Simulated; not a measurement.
The system is SnAs.

```
Sn As
1.0
     0.00000    2.84050    2.84050
     2.84050    0.00000    2.84050
     2.84050    2.84050    0.00000
Sn As
1 1
Direct
  0.00000 0.00000 0.00000
  0.50000 0.50000 0.50000
```

```yaml
Program: an electronic-structure code
Task: relaxation of cell and atoms
Functional: PBE
Potentials_or_basis: all-electron LAPW, scalar-relativistic
Basis_error_allowed: 0.001 eV/atom
k_mesh: 8 × 8 × 8
Occupations: fermi-dirac, width 0.05 eV
Spin: no spin polarisation
```

At the start: volume 22.92 Å³/atom.

**Question.** Where does the relaxation end?

**Answer.** Over 5 steps the energy falls by 22.6 meV/atom and the volume is 24.50 Å³/atom (+6.9 %); space group Fm-3m (No. 225, to 0.05 Å).

The path:
```tsv
step	energy change (eV)	largest force (eV/Å)	volume (Å³)
1	0.0000	0.0000	45.84
2	-0.0136	0.0000	51.95
3	-0.0448	0.0000	49.32
4	-0.0452	0.0000	49.01
5	-0.0452	0.0000	49.01
```

Final structure:
```cif
data_structure
_symmetry_space_group_name_H-M 'P 1'
_symmetry_Int_Tables_number 1
_cell_length_a 4.1076
_cell_length_b 4.1076
_cell_length_c 4.1076
_cell_angle_alpha 60.000
_cell_angle_beta 60.000
_cell_angle_gamma 60.000
_cell_volume 49.01
loop_
_atom_site_label
_atom_site_type_symbol
_atom_site_fract_x
_atom_site_fract_y
_atom_site_fract_z
_atom_site_occupancy
Sn1 Sn 0.00000 0.00000 0.00000 1
As1 As 0.50000 0.50000 0.50000 1
```

The PBE cell relaxation behind this (2 atoms in its input) took 10 s (wall time) on one thread of AMD EPYC 9R45 (Zen 5), with a peak memory of 0.37 GiB. The command was `dft run input.yaml --threads 1 --pin off --max-ram 3072MiB --backend cpu --events-out ev --progress --plain --runs-dir out`. The host was shared, and the program was a development build.
